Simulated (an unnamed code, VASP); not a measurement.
# RbCl in VASP and in the unnamed code

```
Rb Cl
1.0
     3.93597    0.00000    0.00000
     0.00000    3.93597    0.00000
     0.00000    0.00000    3.93597
Rb Cl
1 1
Direct
  0.00000 0.00000 0.00000
  0.50000 0.50000 0.50000
```

Measurements of this composition are mostly on another form, of space group No. 225.

Alike in both runs: task single point; functional r2SCAN; k mesh 4 × 4 × 4; occupations gaussian, width 0.1 eV; no spin polarisation.

```csv
,VASP,unnamed code
version,VASP 6.6.1,unnamed code
potentials or method,"VASP PAW PBE potentials, release 64 (Rb_sv, Cl)","scalar-relativistic, plane waves, PAW"
plane-wave cutoff (eV),520,500
valence electrons in the cell,16,16
```

```tsv
	VASP	unnamed code	unnamed code less VASP
gap on the k mesh at the Fermi level (eV)	5.75	5.75	-0.004
least direct gap on the mesh (eV)	5.84	5.84	-0.005
pressure (GPa)	0.0	0.0	0.00
```

With one functional, cell and mesh, what is left measures potentials, basis and numerics.

Caveats: the PAW data sets were made with another functional, which shifts forces and pressure a little (VASP). r2SCAN opens gaps a little over a GGA but as a rule still falls short of measured ones. A k mesh can miss the band edges.

Time and hardware:

|  | VASP | unnamed code |
| --- | --- | --- |
| wall time | not given | 2 s |
| run on | 1 core | 1 thread |
| processor | AMD EPYC 9R45 (Zen 5) | Arm Neoverse V2 |
| launch command | `mpirun -np 1 vasp_std > vasp.out` | `dft run input.yaml --threads 1 --pin off --max-ram 2560MiB --backend cpu --events-out ev --progress --plain --runs-dir out` |

Each run was timed once on a shared host, so it is rough. A time includes anything else that the run computed. The unnamed code was a development build. These times show the scale of the cost.
